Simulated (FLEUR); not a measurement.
## CaF3: equation of state with r2SCAN

CaF3:

```
Ca F
1.0
    -1.89941    1.89941    3.22268
     1.89941   -1.89941    3.22268
     1.89941    1.89941   -3.22268
Ca F
1 3
Direct
  0.00000 0.00000 0.00000
  0.50000 0.50000 0.00000
  0.25000 0.75000 0.50000
  0.75000 0.25000 0.50000
```

The cell comes from a database or a generator and needn't be the stable form of this composition.

```yaml
Program: FLEUR MaX-R8.1 (later development tree)
Task: equation of state
Functional: r2SCAN
Potentials_or_basis: all-electron
Basis: FLAPW
Kmax: 4.1 1/bohr
k_mesh: 10 × 10 × 10
Occupations: fermi-dirac, width 0.05 eV
Spin: no spin polarisation
```

| Property | Result |
| --- | --- |
| Equilibrium volume | 11.18 Å³/atom |
| Bulk modulus at fixed shape and positions | 87 GPa |

Energy against volume, from the lowest point:
```tsv
volume (Å³/atom)	energy (meV/atom)
10.929	1.59
11.162	0.00
11.627	4.57
12.092	17.52
12.324	26.66
```

Caveat: the meta-GGA is that of a development version, with a GGA for the radial functions and cores and without core tails; the cell was scaled at fixed shape and fractional positions, which overstates the stiffness of a crystal with free parameters, most of all of layers and chains.
